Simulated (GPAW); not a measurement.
A run of GPAW 26.7.0 is set up as follows.

File run.py:

```python
from ase import Atoms
from ase.filters import FrechetCellFilter
from ase.io import write
from ase.optimize import BFGS
from gpaw import GPAW, PW, setup_paths

setup_paths.insert(0, '.')

atoms = Atoms(['Sn', 'Sn', 'O', 'O'],
              cell=[[3.81369522, 0.0, 0.0],
                    [0.0, 3.81369522, 0.0],
                    [0.0, 0.0, 4.8869133]],
              scaled_positions=[[0.5, 0.0, 0.76462614],
                                [0.0, 0.5, 0.23537386],
                                [0.0, 0.0, 0.0],
                                [0.5, 0.5, 0.0]],
              pbc=True)

calc = GPAW(mode=PW(800),
            xc='PBEsol',
            kpts={'size': (5, 5, 4), 'gamma': True},
            occupations={'name': 'fermi-dirac', 'width': 0.05},
            nbands=33,
            convergence={'density': 1e-05, 'forces': 0.0001},
            maxiter=150,
            txt='gpaw.txt')
atoms.calc = calc
opt = BFGS(FrechetCellFilter(atoms), trajectory='relax.traj', logfile='-')
done = opt.run(fmax=0.02, steps=60)
calc.write('gs.gpw')
write('result.traj', atoms)
print('Converged:', done)
print('Cell:', atoms.cell.cellpar().round(4))
print('Volume:', round(atoms.get_volume(), 4))
print(atoms.get_scaled_positions().round(5))
```

Potentials or basis: PAW data sets generated in the run's folder for this functional, pw.

Launch:

```console
$ gpaw-setup -f PBEsol O Sn
$ OMP_NUM_THREADS=1 python run.py
```

Question: Predict the band gap on the k mesh.

Answer: 0.29 eV, indirect (least direct gap 1.96 eV).

Question: Predict the relaxed cell.

Answer: a = 3.795 Å, b = 3.795 Å, c = 4.741 Å, α = 90.00°, β = 90.00°, γ = 90.00°.

Question: Predict the relaxed volume.

Answer: 17.07 Å³/atom.

Forces on the atoms (eV/Å):
```
Sn   0.000  0.000  0.013
Sn   0.000  0.000 -0.013
O    0.000  0.000  0.000
O    0.000  0.000  0.000
```

Caveat: the real-space grid changes only in steps as the cell moves; spin-orbit coupling is left out, which moves the levels of the heavy elements; an odd mesh through Γ misses points on the zone boundary, where band edges often lie.

Timing: the PBEsol cell relaxation behind this (4 atoms in its input) took 5.4 min on one thread of Arm Neoverse V1. The host was shared with other jobs, which can slow a run.
